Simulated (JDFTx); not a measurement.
# CsI (Pm-3m) in JDFTx: reference runs

How does CsI come out in PBE? The cell is run as given and disturbed.

All numbers are computed with JDFTx 1.7.0 (patched build); they aren't measurements. Logs are shortened: lines on timing, memory, paths and dates and some standing lists are left out, and cuts for length are marked. The log counts tension as positive stress, the text compression.

## 1. Starting point

The structure is cubic, space group Pm-3m (No. 221). Conventional cell: a = 4.567 Å, b = 4.567 Å, c = 4.567 Å, α = 90.00°, β = 90.00°, γ = 90.00°. Cs (site symmetry m-3m) has 8 I at 3.95 Å as nearest neighbours. I (site symmetry m-3m) is surrounded by 8 Cs at 3.95 Å.

## 2. Single point, PBE

CsI.in reads:

```
lattice \
    8.6298122933     0.0000000000     0.0000000000 \
    0.0000000000     8.6298122933     0.0000000000 \
    0.0000000000     0.0000000000     8.6298122933
coords-type Lattice
ion Cs     0.0000000000     0.0000000000     0.0000000000 1
ion I      0.5000000000     0.5000000000     0.5000000000 1

ion-species pseudo/Cs.upf
ion-species pseudo/I.upf
elec-cutoff 35 280
elec-ex-corr gga-PBE
kpoint-folding 6 6 6
elec-smearing Fermi 0.0018374661
elec-n-bands 14
electronic-SCF nIterations 100 energyDiffThreshold 1e-09
electronic-minimize nIterations 30 energyDiffThreshold 1e-7
converge-empty-states yes
forces-output-coords Cartesian

dump-name run.$VAR
dump End Ecomponents EigStats BandEigs Kpoints Forces Stress ElecDensity Dtot KEdensity
```

Potentials or basis: PseudoDojo-SR-PBE-0.5-standard with smoothed tails.

Started as:

```bash
jdftx -c 1 -i CsI.in -o CsI.out
```

The program printed:

```text
*************** JDFTx 1.7.0 (patched build) ***************

Input parsed successfully to the following command list (including defaults):
[... the input with its defaults ...]

---------- Setting up symmetries ----------

Found 48 point-group symmetries of the bravais lattice
Found 48 space-group symmetries with basis
Applied RMS atom displacement 0 bohrs to make symmetries exact.

---------- Initializing the Grid ----------
R =
[      8.62981            0            0  ]
[            0      8.62981            0  ]
[            0            0      8.62981  ]
unit cell volume = 642.694
G =
[   0.728079          0          0  ]
[          0   0.728079          0  ]
[          0          0   0.728079  ]
Minimum fftbox size, Smin = [  68  68  68  ]
Chosen fftbox size, S = [  70  70  70  ]

---------- Initializing tighter grid for wavefunction operations ----------
R =
[      8.62981            0            0  ]
[            0      8.62981            0  ]
[            0            0      8.62981  ]
unit cell volume = 642.694
G =
[   0.728079          0          0  ]
[          0   0.728079          0  ]
[          0          0   0.728079  ]
Minimum fftbox size, Smin = [  48  48  48  ]
Chosen fftbox size, S = [  48  48  48  ]

---------- Exchange Correlation functional ----------
Initalized PBE GGA exchange.
Initalized PBE GGA correlation.

---------- Setting up pseudopotentials ----------
Width of ionic core gaussian charges (only for fluid interactions / plotting) set to 0

Reading pseudopotential file 'pseudo/Cs.upf':
  'Cs' pseudopotential, 'PBE' functional
  Generated using ONCVPSP code by D. R. Hamann
  9 valence electrons, 3 orbitals, 8 projectors, 1001 radial grid points, with lMax = 3
    5S    l: 0   occupation:  2.0   eigenvalue: -0.982388
    5P    l: 1   occupation:  6.0   eigenvalue: -0.496786
    6S    l: 0   occupation:  1.0   eigenvalue: -0.076670
  WARNING: large normalization error in atomic orbital 2s (integral: 0.961980).
  Core radius for overlap checks: 2.04 bohrs.

Reading pseudopotential file 'pseudo/I.upf':
  'I' pseudopotential, 'PBE' functional
  Generated using ONCVPSP code by D. R. Hamann
  7 valence electrons, 2 orbitals, 8 projectors, 1001 radial grid points, with lMax = 3
    5S    l: 0   occupation:  2.0   eigenvalue: -0.639713
    5P    l: 1   occupation:  5.0   eigenvalue: -0.260404
  Core radius for overlap checks: 2.22 bohrs.

Initialized 2 species with 2 total atoms.

Folded 1 k-points by 6x6x6 to 216 k-points.

---------- Setting up k-points, bands, fillings ----------
Reduced to 20 k-points under symmetry.
Computing the number of bands and number of electrons
Calculating initial fillings.
nElectrons:  16.000000   nBands: 14   nStates: 20

----- Setting up reduced wavefunction bases (one per k-point) -----
average nbasis = 6353.227 , ideal nbasis = 6356.237

---------- Setting up ewald sum ----------
Optimum gaussian width for ewald sums = 3.067183 bohr.
Real space sum over 1331 unit cells with max indices [  5  5  5  ]
Reciprocal space sum over 2197 terms with max indices [  6  6  6  ]

---------- Allocating electronic variables ----------
Initializing wave functions:  linear combination of atomic orbitals
Note: number of bands (14) exceeds available atomic orbitals (9)
Cs pseudo-atom occupations:   s ( 2 1 )  p ( 6 )
I pseudo-atom occupations:   s ( 2 )  p ( 5 )
	FillingsUpdate:  mu: +0.245958737  nElectrons: 16.000000
LCAOMinimize: Iter:   0  F: -32.1408075367782970  |grad|_K:  1.926e-03  alpha:  1.000e+00
	FillingsUpdate:  mu: +0.241958704  nElectrons: 16.000000
LCAOMinimize: Iter:   1  F: -32.1468402685174652  |grad|_K:  7.289e-05  alpha:  7.919e-01  linmin:  2.696e-01  cgtest: -8.638e-01
	FillingsUpdate:  mu: +0.241951457  nElectrons: 16.000000
[... 5 lines of inner loops ...]
LCAOMinimize: Iter:   4  F: -32.1468481193701976  |grad|_K:  1.049e-07  alpha:  9.522e-01  linmin: -1.302e-03  cgtest:  4.165e-03
	FillingsUpdate:  mu: +0.242088830  nElectrons: 16.000000
LCAOMinimize: Iter:   5  F: -32.1468481193897588  |grad|_K:  1.231e-08  alpha:  9.166e-01  linmin:  2.512e-02  cgtest: -1.980e-01
LCAOMinimize: Converged (|Delta F|<1.000000e-06 for 2 iters).

-------- Electronic minimization -----------
Will mix electronic density at each iteration.
	FillingsUpdate:  mu: +0.242088830  nElectrons: 16.000000
	FillingsUpdate:  mu: +0.214725035  nElectrons: 16.000000
SCF: Cycle:  0   F: -32.165794303887623   dF: -1.895e-02   |Residual|: 7.149e-02   |deigs|: 1.906e-01
	FillingsUpdate:  mu: +0.212501933  nElectrons: 16.000000
SCF: Cycle:  1   F: -32.176029286219531   dF: -1.023e-02   |Residual|: 2.938e-02   |deigs|: 1.375e-02
	FillingsUpdate:  mu: +0.210702202  nElectrons: 16.000000
SCF: Cycle:  2   F: -32.178767440749517   dF: -2.738e-03   |Residual|: 6.537e-03   |deigs|: 7.714e-03
	FillingsUpdate:  mu: +0.210032848  nElectrons: 16.000000
SCF: Cycle:  3   F: -32.178825096660105   dF: -5.766e-05   |Residual|: 1.379e-03   |deigs|: 1.223e-03
	FillingsUpdate:  mu: +0.209877319  nElectrons: 16.000000
SCF: Cycle:  4   F: -32.178844219100853   dF: -1.912e-05   |Residual|: 7.416e-04   |deigs|: 5.185e-04
	FillingsUpdate:  mu: +0.209869614  nElectrons: 16.000000
SCF: Cycle:  5   F: -32.178851085475642   dF: -6.866e-06   |Residual|: 1.851e-04   |deigs|: 1.310e-04
	FillingsUpdate:  mu: +0.209872721  nElectrons: 16.000000
SCF: Cycle:  6   F: -32.178854051564741   dF: -2.966e-06   |Residual|: 6.189e-05   |deigs|: 4.372e-05
	FillingsUpdate:  mu: +0.209879979  nElectrons: 16.000000
SCF: Cycle:  7   F: -32.178856930474510   dF: -2.879e-06   |Residual|: 5.062e-05   |deigs|: 4.836e-05
	FillingsUpdate:  mu: +0.209880255  nElectrons: 16.000000
SCF: Cycle:  8   F: -32.178857951263858   dF: -1.021e-06   |Residual|: 2.423e-05   |deigs|: 2.373e-05
	FillingsUpdate:  mu: +0.209882666  nElectrons: 16.000000
SCF: Cycle:  9   F: -32.178859152895548   dF: -1.202e-06   |Residual|: 2.212e-05   |deigs|: 3.006e-05
	FillingsUpdate:  mu: +0.209882655  nElectrons: 16.000000
SCF: Cycle: 10   F: -32.178859559933699   dF: -4.070e-07   |Residual|: 1.789e-05   |deigs|: 1.226e-05
	FillingsUpdate:  mu: +0.209884069  nElectrons: 16.000000
SCF: Cycle: 11   F: -32.178860053072157   dF: -4.931e-07   |Residual|: 1.552e-05   |deigs|: 2.081e-05
	FillingsUpdate:  mu: +0.209884179  nElectrons: 16.000000
SCF: Cycle: 12   F: -32.178860216578151   dF: -1.635e-07   |Residual|: 7.937e-06   |deigs|: 9.022e-06
	FillingsUpdate:  mu: +0.209884781  nElectrons: 16.000000
SCF: Cycle: 13   F: -32.178860424658041   dF: -2.081e-07   |Residual|: 7.596e-06   |deigs|: 1.527e-05
	FillingsUpdate:  mu: +0.209884738  nElectrons: 16.000000
SCF: Cycle: 14   F: -32.178860493819286   dF: -6.916e-08   |Residual|: 5.135e-06   |deigs|: 6.022e-06
	FillingsUpdate:  mu: +0.209884745  nElectrons: 16.000000
SCF: Cycle: 15   F: -32.178860582025209   dF: -8.821e-08   |Residual|: 7.672e-06   |deigs|: 9.429e-06
	FillingsUpdate:  mu: +0.209884232  nElectrons: 16.000000
SCF: Cycle: 16   F: -32.178860611318143   dF: -2.929e-08   |Residual|: 1.763e-05   |deigs|: 4.286e-06
	FillingsUpdate:  mu: +0.209884437  nElectrons: 16.000000
SCF: Cycle: 17   F: -32.178860650242257   dF: -3.892e-08   |Residual|: 1.294e-05   |deigs|: 5.416e-06
	FillingsUpdate:  mu: +0.209884585  nElectrons: 16.000000
SCF: Cycle: 18   F: -32.178860663698273   dF: -1.346e-08   |Residual|: 7.997e-06   |deigs|: 2.377e-06
	FillingsUpdate:  mu: +0.209884719  nElectrons: 16.000000
SCF: Cycle: 19   F: -32.178860681824375   dF: -1.813e-08   |Residual|: 6.426e-06   |deigs|: 3.802e-06
	FillingsUpdate:  mu: +0.209884621  nElectrons: 16.000000
SCF: Cycle: 20   F: -32.178860688230081   dF: -6.406e-09   |Residual|: 7.965e-06   |deigs|: 1.645e-06
	FillingsUpdate:  mu: +0.209884801  nElectrons: 16.000000
SCF: Cycle: 21   F: -32.178860697198203   dF: -8.968e-09   |Residual|: 3.611e-06   |deigs|: 3.271e-06
	FillingsUpdate:  mu: +0.209884777  nElectrons: 16.000000
SCF: Cycle: 22   F: -32.178860700467936   dF: -3.270e-09   |Residual|: 3.690e-06   |deigs|: 1.267e-06
	FillingsUpdate:  mu: +0.209884741  nElectrons: 16.000000
SCF: Cycle: 23   F: -32.178860704834015   dF: -4.366e-09   |Residual|: 4.840e-06   |deigs|: 2.219e-06
	FillingsUpdate:  mu: +0.209884464  nElectrons: 16.000000
SCF: Cycle: 24   F: -32.178860706715383   dF: -1.881e-09   |Residual|: 5.578e-06   |deigs|: 1.039e-06
	FillingsUpdate:  mu: +0.209884217  nElectrons: 16.000000
SCF: Cycle: 25   F: -32.178860708915082   dF: -2.200e-09   |Residual|: 2.493e-06   |deigs|: 1.702e-06
	FillingsUpdate:  mu: +0.209884257  nElectrons: 16.000000
SCF: Cycle: 26   F: -32.178860710034840   dF: -1.120e-09   |Residual|: 3.314e-06   |deigs|: 6.929e-07
	FillingsUpdate:  mu: +0.209884295  nElectrons: 16.000000
SCF: Cycle: 27   F: -32.178860711089321   dF: -1.054e-09   |Residual|: 3.473e-06   |deigs|: 8.359e-07
	FillingsUpdate:  mu: +0.209884224  nElectrons: 16.000000
SCF: Cycle: 28   F: -32.178860711725108   dF: -6.358e-10   |Residual|: 2.592e-06   |deigs|: 6.025e-07
	FillingsUpdate:  mu: +0.209884074  nElectrons: 16.000000
SCF: Cycle: 29   F: -32.178860712250255   dF: -5.251e-10   |Residual|: 1.324e-06   |deigs|: 7.242e-07
SCF: Converged (|Delta E|<1.000000e-09 for 2 iters).

Setting wave functions to eigenvectors of Hamiltonian
Converging empty states (this may take a while): |deigs|: 4.848e-06

# Stress tensor in Cartesian coordinates [Eh/a0^3]:
[ -2.48364e-05            0            0  ]
[            0 -2.48364e-05            0  ]
[            0            0 -2.48364e-05  ]

# Ionic positions in lattice coordinates:
ion Cs   0.000000000000000   0.000000000000000   0.000000000000000 1
ion I   0.500000000000000   0.500000000000000   0.500000000000000 1

# Forces in Cartesian coordinates:
force Cs  -0.000000000000000  -0.000000000000000  -0.000000000000000 1
force I   0.000000000000000  -0.000000000000000  -0.000000000000000 1

# Energy components:
   Eewald =      -27.2249609021523611
       EH =        4.0457709863255813
     Eloc =      -15.9014767614212342
      Enl =        5.2037718715171186
      Exc =      -10.9047051130630805
 Exc_core =        4.2485693061809648
       KE =        8.3541699003627468
-------------------------------------
     Etot =      -32.1788607122502555
       TS =        0.0000000000000015
-------------------------------------
        F =      -32.1788607122502555

IonicMinimize: Iter:   0  F: -32.178860712250255  |grad|_K:        nan
IonicMinimize: None of the convergence criteria satisfied after 0 iterations.

#--- Lowdin population analysis ---
# oxidation-state Cs +0.703
# oxidation-state I -0.627

Dumping 'run.eigStats' ...
	eMin: -0.633147 at state 0 ( [ +0.000000 +0.000000 +0.000000 ] spin 0 )
	HOMO: +0.115818 at state 9 ( [ +0.000000 +0.500000 +0.500000 ] spin 0 )
	mu  : +0.209884
	LUMO: +0.258479 at state 0 ( [ +0.000000 +0.000000 +0.000000 ] spin 0 )
	eMax: +0.469051 at state 9 ( [ +0.000000 +0.500000 +0.500000 ] spin 0 )
	HOMO-LUMO gap: +0.142661
	Optical gap  : +0.145816 at state 0 ( [ +0.000000 +0.000000 +0.000000 ] spin 0 )
Done!
[note: mu as printed may lie anywhere between the filled and the empty levels]
```

It took 2.9 min on 1 thread of Arm Neoverse V2, shared host; peak memory 0.23 GiB.

Results:

| Property | Result |
| --- | --- |
| Free energy | -875.6314 eV |
| Pressure | 0.7 GPa |
| Band gap on the k mesh | 3.88 eV, indirect (least direct gap 3.97 eV) |
| Loewdin charges | Cs +0.70; I -0.63 e |

Levels at points of the mesh, in eV from the valence-band top:
```
           k point  band 6  band 7  band 8  band 9  band 10  band 11
(0.00, 0.00, 0.00)   -0.09   -0.09   -0.09    3.88     4.20     4.20
(0.00, 0.00, 0.50)   -1.55   -0.24   -0.24    5.21     6.49     6.74
(0.00, 0.50, 0.50)   -0.86   -0.86    0.00    4.26     4.93     6.12
(0.50, 0.50, 0.50)   -1.30   -1.30   -1.30    7.18     7.18     7.18
```

Caveat: spin-orbit coupling is left out, which moves the levels of the heavy elements.

## 3. Single point, PBE (atoms moved at random, drawn with an rms of 0.05 Å)

CsI.in: that of step 2 with these lines changed.

```diff
@@ -5,4 +5,4 @@
 coords-type Lattice
-ion Cs     0.0000000000     0.0000000000     0.0000000000 1
-ion I      0.5000000000     0.5000000000     0.5000000000 1
+ion Cs     0.0035900000    -0.0002050000     0.0089120000 1
+ion I      0.5062220000     0.5006860000     0.4903230000 1
 
@@ -21,2 +21,2 @@
 dump-name run.$VAR
-dump End Ecomponents EigStats BandEigs Kpoints Forces Stress ElecDensity Dtot KEdensity
+dump End Ecomponents EigStats BandEigs Kpoints Forces Stress
```

Potentials or basis: PseudoDojo-SR-PBE-0.5-standard with smoothed tails.

Started as:

```bash
jdftx -c 1 -i CsI.in -o CsI.out
```

Wall time 16 min (1 thread of Arm Neoverse V2, shared host); peak memory 0.92 GiB.

Results (log left out):

```
Free energy            : -875.6286 eV
Pressure               : 0.8 GPa
Largest force          : 0.067 eV/Å
Band gap on the k mesh : 3.88 eV, indirect (least direct gap 3.97 eV)
Loewdin charges        : Cs +0.70; I -0.63 e
```

Forces in eV/Å, atoms in the order of the input:
```
Cs   0.009  0.003 -0.066
I   -0.009 -0.003  0.066
```

Levels at points of the mesh, in eV from the valence-band top:
| k point | band 5 | band 6 | band 7 | band 8 | band 9 | band 10 | band 11 | band 12 |
| --- | --- | --- | --- | --- | --- | --- | --- | --- |
| (0.00, 0.00, 0.00) | -7.07 | -0.09 | -0.09 | -0.09 | 3.88 | 4.20 | 4.21 | 7.78 |
| (0.00, 0.00, 0.50) | -7.01 | -1.55 | -0.23 | -0.23 | 5.21 | 6.49 | 6.75 | 6.75 |
| (0.00, 0.50, 0.00) | -7.01 | -1.55 | -0.24 | -0.23 | 5.21 | 6.48 | 6.71 | 6.74 |
| (0.00, 0.50, 0.50) | -6.97 | -0.86 | -0.85 | 0.00 | 4.26 | 4.94 | 6.12 | 6.13 |
| (0.50, 0.00, 0.00) | -7.01 | -1.55 | -0.24 | -0.23 | 5.21 | 6.48 | 6.71 | 6.74 |
| (0.50, 0.00, 0.50) | -6.97 | -0.86 | -0.85 | 0.00 | 4.26 | 4.94 | 6.12 | 6.13 |
| (0.50, 0.50, 0.00) | -6.97 | -0.85 | -0.85 | 0.00 | 4.26 | 4.94 | 6.12 | 6.12 |
| (0.50, 0.50, 0.50) | -7.33 | -1.30 | -1.30 | -1.30 | 7.15 | 7.15 | 7.19 | 7.88 |

Caveat: the empty levels aren't tightly converged; spin-orbit coupling is left out, which moves the levels of the heavy elements.
